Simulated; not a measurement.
The system is SiO2 (Cristobalite).

```xyz
12
Lattice="4.9820 0.0000 0.0000 0.0000 4.9820 0.0000 0.0000 0.0000 6.9630" Properties=species:S:1:pos:R:3 pbc="T T T"
Si    3.9805    1.0015    5.2222
Si    3.4925    3.4925    3.4815
Si    1.0015    3.9805    1.7408
Si    1.4895    1.4895    0.0000
O     0.5155    1.1951    5.7227
O     1.2959    3.0065    0.5004
O     4.4665    3.7869    2.2412
O     3.6861    1.9755    3.9819
O     3.0065    1.2959    6.4626
O     3.7869    4.4665    4.7218
O     1.9755    3.6861    2.9811
O     1.1951    0.5155    1.2403
```

```yaml
Program: an electronic-structure code
Task: relaxation of cell and atoms
Functional: PBE
Dispersion: D3(BJ)-ATM
Potentials_or_basis: built-in PAW
Cutoff: "420 eV (not typed: the program's choice for these potentials)"
k_mesh: 6 × 6 × 4
Occupations: fermi-dirac, width 0.05 eV
Spin: no spin polarisation
```

At the start: volume 14.40 Å³/atom.

How do energy, volume and symmetry change on relaxing?

It ends after 9 steps and the volume is 14.02 Å³/atom (-2.7 %); space group P4_12_12 (No. 92, to 0.05 Å).

The path:
| step | energy change (eV) | largest force (eV/Å) | volume (Å³) |
| --- | --- | --- | --- |
| 1 | 0.0000 | 0.4144 | 172.82 |
| 2 | -0.0487 | 0.2702 | 174.75 |
| 3 | -0.0709 | 0.0851 | 176.45 |
| 4 | -0.0887 | 0.0630 | 174.49 |
| 5 | -0.1188 | 0.0052 | 169.57 |
| 6 | -0.1205 | 0.0036 | 169.11 |
| 7 | -0.1097 | 0.0036 | 169.11 |
| 8 | -0.1131 | 0.0011 | 168.24 |
| 9 | -0.1104 | 0.0011 | 168.24 |

Final structure:
```cif
data_structure
_symmetry_space_group_name_H-M 'P 1'
_symmetry_Int_Tables_number 1
_cell_length_a 4.9569
_cell_length_b 4.9569
_cell_length_c 6.8470
_cell_angle_alpha 90.000
_cell_angle_beta 90.000
_cell_angle_gamma 90.000
_cell_volume 168.24
loop_
_atom_site_label
_atom_site_type_symbol
_atom_site_fract_x
_atom_site_fract_y
_atom_site_fract_z
_atom_site_occupancy
Si1 Si 0.80819 0.19181 0.75000 1
Si2 Si 0.69181 0.69181 0.50000 1
Si3 Si 0.19181 0.80819 0.25000 1
Si4 Si 0.30819 0.30819 0.00000 1
O1 O 0.12177 0.23547 0.81176 1
O2 O 0.26453 0.62177 0.06176 1
O3 O 0.87823 0.76453 0.31176 1
O4 O 0.73547 0.37823 0.56176 1
O5 O 0.62177 0.26453 0.93824 1
O6 O 0.76453 0.87823 0.68824 1
O7 O 0.37823 0.73547 0.43824 1
O8 O 0.23547 0.12177 0.18824 1
```

Caveat: the plane-wave basis is chosen anew once the cell has moved, so the energies of steps on either side of that aren't comparable; the pressure holds a Pulay correction of +0.6 GPa for the finite cutoff.

Cost: the run behind this (12 atoms in its input) took 58 s on 4 threads of Arm Neoverse V1, with a peak memory of 0.58 GiB. Launch command: `dft run input.yaml --threads 4 --pin off --max-ram 11264MiB --backend cpu --events-out ev --progress --plain --runs-dir out`. The host was shared, and the program was a development build.
